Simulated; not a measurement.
## Structure relaxation of Sr₂NCl

Theory: DFT PBEsol, scalar-relativistic, plane waves, PAW. Cutoff 420 eV, Γ-centred k mesh, Gaussian smearing, no spin polarisation in the final step.

A relaxed cell is given with its space group left out.

```
Sr N Cl
1.0
     1.92377    1.11069    6.97381
    -1.92377    1.11069    6.97381
     0.00000   -2.22138    6.97381
Sr N Cl
2 1 1
Direct
  0.23051 0.23051 0.23051
  0.76949 0.76949 0.76949
  0.50000 0.50000 0.50000
  0.00000 0.00000 0.00000
```

Formation energies are uncorrected and refer to the elements' standard structures at the same level (Cl₂, N₂ as molecules).

Question: What space group does it have?

Answer: R-3m (No. 166). Conventional cell: a = 3.848 Å, c = 20.921 Å. Around Sr lie 3 N at 2.59 Å (next Cl at 3.09 Å); around N lie 6 Sr at 2.59 Å; Cl is coordinated by 6 Sr at 3.09 Å.

Question: What is its formation energy per atom?

Answer: -1.525 eV/atom.

Question: Is it a metal?

Answer: No, the gap on the 12×12×12 mesh is 1.78 eV.

The final run used a 12×12×12 mesh on its 4-atom cell and 0.02 eV smearing.

Cost: 2 runs of about 0.95 core-minutes in all, on Intel Xeon 6975P-C (Granite Rapids) (shared hosts).